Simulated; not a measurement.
**Magnetic orders of TlCrSe$_{2}$**

Computed with an electronic-structure code, DFT PBE, scalar-relativistic, plane waves, PAW.

```
Cr Tl Se
1.0
     1.79447    1.03604    9.22341
    -1.79447    1.03604    9.22341
     0.00000   -2.07208    9.22341
Cr Tl Se
1 1 2
Cartesian
  0.0000 0.0000 0.0000
  0.0000 0.0000 13.8351
  0.0000 0.0000 10.6429
  0.0000 0.0000 17.0274
```

```json
{
  "plane-wave cutoff": "420 eV",
  "Γ-centred k-mesh": "12×12×12",
  "occupation rule": "Gaussian smearing, 0.1 eV",
  "list of starting moments (μB, in atom order)": "3 0 0 0",
  "check for lower electronic states after the SCF": "off"
}
```

Each order was relaxed in cell and atoms. Site moments are spin moments in atom-centred spheres that scale with the neighbour distance. The states are those that the runs reached from these starts; a lower one can exist. No antiferromagnetic start is among these.

Question: Starts tried: no spin; ferromagnetic. Which state comes out lowest, and what are the moments?

Answer: The lowest state is ferromagnetic, reached from the start “ferromagnetic”, with site moments (μB) Cr +2.62, Se -0.14 (×2).

```
        start ends energy above lowest (meV/atom) site moments (μB) gap on mesh (eV) volume (Å³/atom)
      no spin non-magnetic                             171           none over 0.05             metal             23.12
ferromagnetic ferromagnetic                            0.00  Cr +2.62, Se -0.14 (×2) metal             25.59
```

Cost: 2 runs of about 11 core-minutes in all, on Arm Neoverse V2 (shared hosts).